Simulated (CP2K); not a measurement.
# CsH under changes of volume

One of the cells (32.401 Å³/atom); the others are scaled copies at fixed shape and fractional positions:

```
CELL_PARAMETERS angstrom
4.50851 0.00000 0.00000
2.25426 3.90449 0.00000
2.25426 1.30150 3.68119
ATOMIC_POSITIONS crystal
Cs 0.00000 0.00000 0.00000
H 0.50000 0.50000 0.50000
```

- Program: CP2K 2026.2
- Functional: PBEsol
- Potentials or basis: POTENTIAL_UZH Cs GTH-PBE-q9, H GTH-PBE-q1; TZVP-MOLOPT-PBE-GTH basis
- Density cutoff: 7483 eV
- k mesh: 7 × 7 × 7
- Occupations: fermi-dirac, width 0.01 eV
- Spin: no spin polarisation

| volume (Å³/atom) | energy over the lowest point (meV/atom) | pressure (GPa) | gap on the mesh (eV) |
| --- | --- | --- | --- |
| 30.457 | 0.71 | 0.3 | 2.30 |
| 31.105 | 0.00 | 0.1 | 2.33 |
| 31.753 | 0.18 | -0.1 | 2.35 |
| 32.401 | 1.16 | -0.3 | 2.37 |
| 33.049 | 2.87 | -0.5 | 2.40 |
| 33.697 | 5.23 | -0.7 | 2.41 |
| 34.345 | ? | ? | ? |

Q: What does the run at 34.345 Å³/atom give?

A: Energy over the lowest point 8.19 meV/atom; pressure -0.8 GPa; gap on the mesh 2.43 eV.

Worked out: A Birch-Murnaghan fit of order 3 (a polynomial in V^(-2/3)) to the other rows has its minimum at 31.29 Å³/atom with B0 = V·E''(V) = 10.3 GPa and B' = 4.0. It gives 8.18 meV/atom at 34.345 Å³/atom, against the run's 8.19, and -dE/dV = -0.8 GPa, against -0.8. A straight line through the other rows of the gap, of slope 1.1 eV per unit of ln V (its deformation potential), extrapolates to 2.44 eV, against the run's 2.43.

Energies are extrapolated to zero smearing.

Caveats: the potentials were made for another functional, which shifts forces and pressure; spin-orbit coupling is left out, which moves the levels of the heavy elements; an odd mesh through Γ misses points on the zone boundary, where band edges often lie; the basis of atomic orbitals isn't converged, which shifts pressures, moduli and gaps.

Run times: 7 timed runs behind this (PBEsol single point; inputs of 2 atoms) needed 18 to 27 s of wall time each (median 25 s), on one thread of Arm Neoverse V2. Launch command: `OMP_NUM_THREADS=1 cp2k.psmp -i csh_eos.inp -o csh_eos.out`. The hosts were shared with other jobs.
